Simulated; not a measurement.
**SiH₈N₂F₆: do the settings matter for the field gradients?**

This input was run with an electronic-structure code:

```yaml
crystal:
  lattice:
    - [5.9389277752, 0.0, 0.0]
    - [-2.9694638876, 5.1432623245, 0.0]
    - [0.0, 0.0, 9.620941]
  atoms:
    - { symbol: Si, position: [0.6666666667, 0.3333333333, 0.748134] }
    - { symbol: Si, position: [0.3333333333, 0.6666666667, 0.248134] }
    - { symbol: H, position: [0.905385005, 0.81077001, 0.046413] }
    - { symbol: H, position: [0.572219, 0.427781, 0.404715] }
    - { symbol: H, position: [0.0, 0.0, 0.688259] }
    - { symbol: H, position: [0.0, 0.0, 0.188259] }
    - { symbol: H, position: [0.18922999, 0.094614995, 0.046413] }
    - { symbol: H, position: [0.6666666667, 0.3333333333, 0.262897] }
    - { symbol: H, position: [0.855562, 0.427781, 0.404715] }
    - { symbol: H, position: [0.094614995, 0.905385005, 0.546413] }
    - { symbol: H, position: [0.572219, 0.144438, 0.404715] }
    - { symbol: H, position: [0.427781, 0.855562, 0.904715] }
    - { symbol: H, position: [0.905385005, 0.094614995, 0.046413] }
    - { symbol: H, position: [0.81077001, 0.905385005, 0.546413] }
    - { symbol: H, position: [0.144438, 0.572219, 0.904715] }
    - { symbol: H, position: [0.3333333333, 0.6666666667, 0.762897] }
    - { symbol: H, position: [0.427781, 0.572219, 0.904715] }
    - { symbol: H, position: [0.094614995, 0.18922999, 0.546413] }
    - { symbol: "N", position: [0.0, 0.0, 0.581266] }
    - { symbol: "N", position: [0.0, 0.0, 0.081266] }
    - { symbol: "N", position: [0.6666666667, 0.3333333333, 0.369764] }
    - { symbol: "N", position: [0.3333333333, 0.6666666667, 0.869764] }
    - { symbol: F, position: [0.803634005, 0.60726801, 0.85265] }
    - { symbol: F, position: [0.529838, 0.470162, 0.646077] }
    - { symbol: F, position: [0.940324, 0.470162, 0.646077] }
    - { symbol: F, position: [0.39273199, 0.196365995, 0.85265] }
    - { symbol: F, position: [0.529838, 0.059676, 0.646077] }
    - { symbol: F, position: [0.803634005, 0.196365995, 0.85265] }
    - { symbol: F, position: [0.196365995, 0.803634005, 0.35265] }
    - { symbol: F, position: [0.470162, 0.940324, 0.146077] }
    - { symbol: F, position: [0.60726801, 0.803634005, 0.35265] }
    - { symbol: F, position: [0.059676, 0.529838, 0.146077] }
    - { symbol: F, position: [0.470162, 0.529838, 0.146077] }
    - { symbol: F, position: [0.196365995, 0.39273199, 0.35265] }
kpoints:
  mp_grid: { grid: [5, 5, 3] }
scf:
  occupations: { method: fermi_dirac, width: 0.02 }
  lower_state_search: standard
hamiltonian:
  xc: pbe
  pseudopotentials: { kind: paw }
output:
  forces: true
  stress: true
  populations: true
  efg:
    quadrupole_moments_barn: { H: 0.00285783, "N": 0.02044 }
    contact_densities: true
```

It converged. Of its output the block on the nuclei alone is shown, without the SCF iterations, energies, forces and stress (one atom of each set):

```
--- PAW observables at the nuclei: V_zz in 10²¹ V/m², potentials from the cell's mean, atoms counted from 1 ---
  atom   1  Si V_zz =    +0.003349   η = 0.0000   by run symmetry: allowed
            electrostatic potential = -1350.703617 V   contact ρ = 12798.947158 e/Å³
  atom   3  H  V_zz =    +3.070122   η = 0.0107   by run symmetry: allowed   C_q = +0.2122 MHz
            electrostatic potential = -33.816099 V   contact ρ = 3.005253 e/Å³
  atom   4  H  V_zz =    +3.090421   η = 0.0082   by run symmetry: allowed   C_q = +0.2136 MHz
            electrostatic potential = -34.116175 V   contact ρ = 3.020405 e/Å³
  atom   5  H  V_zz =    +3.142297   η = 0.0000   by run symmetry: allowed   C_q = +0.2171 MHz
            electrostatic potential = -33.807885 V   contact ρ = 3.028218 e/Å³
  atom   8  H  V_zz =    +3.134273   η = 0.0000   by run symmetry: allowed   C_q = +0.2166 MHz
            electrostatic potential = -34.171433 V   contact ρ = 3.020710 e/Å³
  atom  19  N  V_zz =    +0.240375   η = 0.0000   by run symmetry: allowed   C_q = +0.1188 MHz
            electrostatic potential = -505.624448 V   contact ρ = 1410.670852 e/Å³
  atom  21  N  V_zz =    +0.039961   η = 0.0000   by run symmetry: allowed   C_q = +0.0198 MHz
            electrostatic potential = -506.050560 V   contact ρ = 1410.757191 e/Å³
  atom  23  F  V_zz =   +11.956917   η = 0.1017   by run symmetry: allowed
            electrostatic potential = -733.204592 V   contact ρ = 3127.040409 e/Å³
  atom  24  F  V_zz =   +11.926006   η = 0.0156   by run symmetry: allowed
            electrostatic potential = -733.340391 V   contact ρ = 3127.033537 e/Å³
```

**Question.** Can these gradients be trusted, and how do they compare with a run on standard settings?

**Answer.** They agree with the standard run. Against the standard input the change is `scf.lower_state_search`: not typed → standard. A site carries the number of its first atom; V_zz in 10²¹ V/m².

```json
{"site": "H3", "V_zz standard": "3.07", "η standard": "0.01", "V_zz here": "3.07", "η here": "0.01"}
{"site": "H4", "V_zz standard": "3.09", "η standard": "0.01", "V_zz here": "3.09", "η here": "0.01"}
{"site": "H5", "V_zz standard": "3.14", "η standard": "0.00", "V_zz here": "3.14", "η here": "0.00"}
{"site": "H8", "V_zz standard": "3.13", "η standard": "0.00", "V_zz here": "3.13", "η here": "0.00"}
{"site": "N19", "V_zz standard": "0.24", "η standard": "0.00", "V_zz here": "0.24", "η here": "0.00"}
{"site": "N21", "V_zz standard": "0.040", "η standard": "0.00", "V_zz here": "0.040", "η here": "0.00"}
{"site": "F23", "V_zz standard": "11.96", "η standard": "0.10", "V_zz here": "11.96", "η here": "0.10"}
{"site": "F24", "V_zz standard": "11.93", "η standard": "0.02", "V_zz here": "11.93", "η here": "0.02"}
```

All printed values agree. Sites with |V_zz| of 0.02 or less aren't listed. Mixing, solver and start steer the path to self-consistency, not the state that is reached here. SCF iterations: 8 and 8.

On the reference run: The lattice is static: at room temperature ammonium may turn and average the couplings of its hydrogen.

Of two timed runs behind this (inputs of 34 atoms), the shorter took 37 s of wall time and the longer 42 s, on one thread of Arm Neoverse V2. Launch command: `dft run input.yaml --threads 1 --pin off --max-ram 2560MiB --backend cpu --events-out ev --progress --plain --runs-dir out`. The hosts were shared with other jobs. The program was a development build.
